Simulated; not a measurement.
# Ta3N5: a single-point run

Aim: the field gradients at the nuclei of Ta3N5, from a sound single-point run.

Computed with an electronic-structure code (DFT, PBE, plane-wave PAW, default files, scalar-relativistic, frozen cores, unless a step's input says otherwise).

## (1) The starting structure

Symmetry: Cmcm, No. 63, orthorhombic system. The conventional cell has a = 3.886 Å, b = 10.212 Å, c = 10.262 Å, α = 90.00°, β = 90.00°, γ = 90.00°. Ta (site symmetry m2m) is surrounded by 6 N at 2.04 to 2.14 Å. Ta (site symmetry m) has 6 N at 1.96 to 2.24 Å as nearest neighbours. N (site symmetry m2m) is surrounded by 4 Ta at 2.06 to 2.22 Å. Around N (site symmetry m) lie 3 Ta at 1.96 to 2.04 Å. N (site symmetry m) is surrounded by 4 Ta at 2.03 to 2.24 Å.

Coordinates:

```cif
data_structure
_symmetry_space_group_name_H-M 'P 1'
_symmetry_Int_Tables_number 1
_cell_length_a 5.4631
_cell_length_b 5.4631
_cell_length_c 10.2624
_cell_angle_alpha 90.000
_cell_angle_beta 90.000
_cell_angle_gamma 138.330
_cell_volume 203.63
loop_
_atom_site_label
_atom_site_type_symbol
_atom_site_fract_x
_atom_site_fract_y
_atom_site_fract_z
_atom_site_occupancy
Ta1 Ta 0.80290 0.19710 0.75000 1
Ta2 Ta 0.19710 0.80290 0.25000 1
Ta3 Ta 0.86545 0.13455 0.05906 1
Ta4 Ta 0.13455 0.86545 0.55906 1
Ta5 Ta 0.13455 0.86545 0.94094 1
Ta6 Ta 0.86545 0.13455 0.44094 1
N1 N 0.23678 0.76322 0.75000 1
N2 N 0.76322 0.23678 0.25000 1
N3 N 0.95299 0.04701 0.61949 1
N4 N 0.04701 0.95299 0.11949 1
N5 N 0.04701 0.95299 0.38051 1
N6 N 0.95299 0.04701 0.88051 1
N7 N 0.69138 0.30862 0.57378 1
N8 N 0.30862 0.69138 0.07378 1
N9 N 0.30862 0.69138 0.42622 1
N10 N 0.69138 0.30862 0.92622 1
```

## (2) The run

Input file input.yaml:

```yaml
crystal:
  lattice:
    - [1.9431, -5.1059, 0.0]
    - [1.9431, 5.1059, 0.0]
    - [0.0, 0.0, 10.2624]
  atoms:
    - { symbol: Ta, position: [0.8029, 0.1971, 0.75] }
    - { symbol: Ta, position: [0.1971, 0.8029, 0.25] }
    - { symbol: Ta, position: [0.86545, 0.13455, 0.05906] }
    - { symbol: Ta, position: [0.13455, 0.86545, 0.55906] }
    - { symbol: Ta, position: [0.13455, 0.86545, 0.94094] }
    - { symbol: Ta, position: [0.86545, 0.13455, 0.44094] }
    - { symbol: "N", position: [0.23678, 0.76322, 0.75] }
    - { symbol: "N", position: [0.76322, 0.23678, 0.25] }
    - { symbol: "N", position: [0.95299, 0.04701, 0.61949] }
    - { symbol: "N", position: [0.04701, 0.95299, 0.11949] }
    - { symbol: "N", position: [0.04701, 0.95299, 0.38051] }
    - { symbol: "N", position: [0.95299, 0.04701, 0.88051] }
    - { symbol: "N", position: [0.69138, 0.30862, 0.57378] }
    - { symbol: "N", position: [0.30862, 0.69138, 0.07378] }
    - { symbol: "N", position: [0.30862, 0.69138, 0.42622] }
    - { symbol: "N", position: [0.69138, 0.30862, 0.92622] }
kpoints:
  mp_grid: { grid: [8, 8, 3] }
scf:
  occupations: { method: fermi_dirac, width: 0.02 }
  max_iter: 100
hamiltonian:
  xc: pbe
  pseudopotentials: { kind: paw, frozen_core: stored }
output:
  forces: true
  stress: true
  populations: true
  efg: { quadrupole_moments_barn: { Ta: 3.17, "N": 0.02044 } }
basis:
  ecutrho_ratio: 2
```

Run with:

```console
> dft run input.yaml --threads 4 --pin off --max-ram 8192MiB --backend cpu --events-out ev --progress --plain --runs-dir out
```

What happens when this is run?

This run ends as converged, with warnings (cutoff below recommended, gradients without spin orbit). Its log warns: «basis.ecutrho_ratio = 2 (ecutrho = 840 eV) is below the records' recommended 1680 eV»

In the input, basis.ecutrho_ratio is 2. What could go wrong: density grid too coarse. It still converged here, which does not make the setting sound.

To check: delete basis.ecutrho_ratio (the default then holds).

Run times: of two timed runs behind this (inputs of 16 atoms), the shorter took 12 s of wall time and the longer 17 s, on 4 threads of Intel Xeon 6975P-C (Granite Rapids). The hosts were shared with other jobs. The program was a development build.
